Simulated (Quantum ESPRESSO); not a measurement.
# TiP (P6_3/mmc) in Quantum ESPRESSO: equation of state, part 2 of 2

Quantum ESPRESSO 7.5. The steps go on from the part before.

### Step 8. Single point, PBE, 20.04 Å³/atom

Input file pw.in:

```
&CONTROL
  calculation = 'scf'
  prefix = 'pwscf'
  outdir = './tmp'
  pseudo_dir = './pseudo'
  tprnfor = .true.
  tstress = .true.
  disk_io = 'nowf'
/
&SYSTEM
  ibrav = 0
  nat = 4
  ntyp = 2
  ecutwfc = 55
  ecutrho = 440
  nbnd = 25
  occupations = 'smearing'
  smearing = 'fd'
  degauss = 0.00367493
/
&ELECTRONS
  conv_thr = 8d-10
  electron_maxstep = 120
  mixing_beta = 0.5
/
ATOMIC_SPECIES
Ti    47.8670 ti_pbe_v1.4.uspp.F.UPF
P     30.9738 P.pbe-n-rrkjus_psl.1.0.0.UPF
CELL_PARAMETERS angstrom
   4.3169490939    0.0000000000    0.0000000000
  -2.1584745469    3.7385875822    0.0000000000
   0.0000000000    0.0000000000    4.9664565674
ATOMIC_POSITIONS crystal
Ti     0.3333333333    0.6666666667    0.2500000000
Ti     0.6666666667    0.3333333333    0.7500000000
P      0.6666666667    0.3333333333    0.2500000000
P      0.3333333333    0.6666666667    0.7500000000
K_POINTS automatic
7 7 6 0 0 0
```

Potentials or basis: SSSP 1.3 efficiency PBE.

Started as:

```sh
$ OMP_NUM_THREADS=1 pw.x -in pw.in > pw.out
```

pw.out:

```text
This program is part of the open-source Quantum ESPRESSO suite
     for quantum simulation of materials; please cite
[... 9 lines left out ...]
     --------------------
     sticks:   dense  smooth     PW     G-vecs:    dense   smooth      PW
     Sum        2029    1015    295                84399    29883    4625

     Using Slab Decomposition

     bravais-lattice index     =            0
     lattice parameter (alat)  =       8.1579  a.u.
     unit-cell volume          =     540.9134 (a.u.)^3
     number of atoms/cell      =            4
     number of atomic types    =            2
     number of electrons       =        34.00
     number of Kohn-Sham states=           25
     kinetic-energy cutoff     =      55.0000  Ry
     charge density cutoff     =     440.0000  Ry
     scf convergence threshold =      8.0E-10
     mixing beta               =       0.5000
     number of iterations used =            8  plain     mixing
     Exchange-correlation= PBE
                           (   1   4   3   4   0   0   0)

     celldm(1)=   8.157851  celldm(2)=   0.000000  celldm(3)=   0.000000
     celldm(4)=   0.000000  celldm(5)=   0.000000  celldm(6)=   0.000000

     crystal axes: (cart. coord. in units of alat)
               a(1) = (   1.000000   0.000000   0.000000 )
               a(2) = (  -0.500000   0.866025   0.000000 )
               a(3) = (   0.000000   0.000000   1.150455 )

     reciprocal axes: (cart. coord. in units 2 pi/alat)
               b(1) = (  1.000000  0.577350 -0.000000 )
               b(2) = (  0.000000  1.154701  0.000000 )
               b(3) = (  0.000000 -0.000000  0.869221 )

     PseudoPot. # 1 for Ti read from file:
     ti_pbe_v1.4.uspp.F.UPF
     Pseudo is Ultrasoft + core correction, Zval = 12.0
     Generated by new atomic code, or converted to UPF format
     Using radial grid of  851 points,  6 beta functions with:
                l(1) =   0
                l(2) =   0
                l(3) =   1
                l(4) =   1
                l(5) =   2
                l(6) =   2
     Q(r) pseudized with  6 coefficients,  rinner =    1.000   1.000   1.000
                                                       1.000   1.000

     PseudoPot. # 2 for P  read from file:
     P.pbe-n-rrkjus_psl.1.0.0.UPF
     Pseudo is Ultrasoft + core correction, Zval =  5.0
[... 22 lines left out ...]
         4        P      tau(   4) = (  -0.0000000   0.5773503   0.8628414  )

     number of k points=    32  Fermi-Dirac smearing, width (Ry)=  0.0037
                       cart. coord. in units 2pi/alat
        k(    1) = (   0.0000000   0.0000000   0.0000000), wk =   0.0068027
        k(    2) = (   0.0000000   0.0000000   0.1448702), wk =   0.0136054
        k(    3) = (   0.0000000   0.0000000   0.2897404), wk =   0.0136054
        k(    4) = (   0.0000000   0.0000000  -0.4346106), wk =   0.0068027
        k(    5) = (   0.0000000   0.1649572   0.0000000), wk =   0.0408163
        k(    6) = (   0.0000000   0.1649572   0.1448702), wk =   0.0816327
[... 24 lines left out ...]
        k(   31) = (   0.2857143   0.4948717   0.2897404), wk =   0.0816327
        k(   32) = (   0.2857143   0.4948717  -0.4346106), wk =   0.0408163

     Dense  grid:    84399 G-vectors     FFT dimensions: (  60,  60,  64)

     Smooth grid:    29883 G-vectors     FFT dimensions: (  40,  40,  48)

     Check: negative core charge=   -0.000003

     Initial potential from superposition of free atoms

     starting charge      31.9996, renormalised to      34.0000

     negative rho (up, down):  2.821E-03 0.000E+00
     Starting wfcs are   28 randomized atomic wfcs

     Self-consistent Calculation

     iteration #  1     ecut=    55.00 Ry     beta= 0.50
     Davidson diagonalization with overlap
     ethr =  1.00E-02,  avg # of iterations =  4.2

     negative rho (up, down):  3.341E-03 0.000E+00
[... 28 lines left out ...]
     total energy              =    -266.85956231 Ry
     estimated scf accuracy    <       0.00126419 Ry

     iteration #  5     ecut=    55.00 Ry     beta= 0.50
     Davidson diagonalization with overlap
     c_bands:  1 eigenvalues not converged
     ethr =  3.72E-06,  avg # of iterations =  6.3

     negative rho (up, down):  1.027E-03 0.000E+00

     total energy              =    -266.85954058 Ry
     estimated scf accuracy    <       0.00044906 Ry
[... 46 lines left out ...]
     iteration # 11     ecut=    55.00 Ry     beta= 0.50
     Davidson diagonalization with overlap
     ethr =  2.34E-11,  avg # of iterations =  2.2

     negative rho (up, down):  1.011E-03 0.000E+00

     End of self-consistent calculation

          k = 0.0000 0.0000 0.0000 (  3743 PWs)   bands (ev):

   -48.3733 -48.3613 -24.6723 -24.6723 -24.6444 -24.6380 -24.6380 -24.5611
    -2.7535  -0.7761   4.9971   5.6776   5.6776   6.3169   6.3169   8.5312
     8.5312   8.9963   9.4624  10.2377  10.2377  11.5233  12.0352  12.0352
    12.9549
[... 213 lines left out ...]
   -48.3668 -48.3668 -24.6842 -24.6842 -24.6605 -24.6605 -24.5852 -24.5852
    -1.0212  -1.0212   4.0206   4.0206   5.6140   5.6140   6.5911   6.5911
     8.8737   8.8737  10.1549  10.1549  10.6841  10.6841  10.8029  10.8029
    13.6923

     the Fermi energy is     9.0280 ev

!    total energy              =    -266.85967942 Ry
     estimated scf accuracy    <          7.3E-10 Ry
     smearing contrib. (-TS)   =      -0.00229942 Ry
     internal energy E=F+TS    =    -266.85738000 Ry

     The total energy is F=E-TS. E is the sum of the following terms:
     one-electron contribution =    -125.05762287 Ry
     hartree contribution      =      71.65737621 Ry
     xc contribution           =     -44.85149499 Ry
     ewald contribution        =    -168.60563835 Ry

     convergence has been achieved in  11 iterations

     negative rho (up, down):  1.011E-03 0.000E+00

     Forces acting on atoms (cartesian axes, Ry/au):

     atom    1 type  1   force =     0.00000000   -0.00000000    0.00000000
     atom    2 type  1   force =    -0.00000000    0.00000000   -0.00000000
     atom    3 type  2   force =     0.00000000    0.00000000   -0.00000000
     atom    4 type  2   force =    -0.00000000   -0.00000000    0.00000000

     Total force =     0.000000     Total SCF correction =     0.000000

     Computing stress (Cartesian axis) and pressure

     negative rho (up, down):  1.011E-03 0.000E+00
          total   stress  (Ry/bohr**3)                   (kbar)     P=      -54.00
  -0.00033968   0.00000000   0.00000000          -49.97        0.00        0.00
   0.00000000  -0.00033968  -0.00000000            0.00      -49.97       -0.00
   0.00000000  -0.00000000  -0.00042186            0.00       -0.00      -62.06

=------------------------------------------------------------------------------=
   JOB DONE.
=------------------------------------------------------------------------------=
```

Results:

| Item | Value |
| --- | --- |
| Free energy | -3630.8109 eV |
| Pressure | -5.4 GPa |
| Band gap on the k mesh | none (metal or under the smearing width) |

### Step 9. Equation of state, PBE

Potentials or basis: SSSP 1.3 efficiency PBE.

No new run: the results of the series are fitted here.

Results:

| Property | Result |
| --- | --- |
| Equilibrium volume | 18.92 Å³/atom |
| Bulk modulus at fixed shape and positions | 105 GPa |
| Pressure derivative of the bulk modulus | 4.0 |

Energy against volume, from the lowest point:
```
volume (Å³/atom)  energy (meV/atom)
          17.770              25.34
          18.148              11.00
          18.526               2.75
          18.905               0.00
          19.283               2.23
          19.661               8.97
          20.039              19.78
```

Caveat: the cell was scaled at fixed shape and fractional positions, which overstates the stiffness of a crystal with free parameters, most of all of layers and chains.
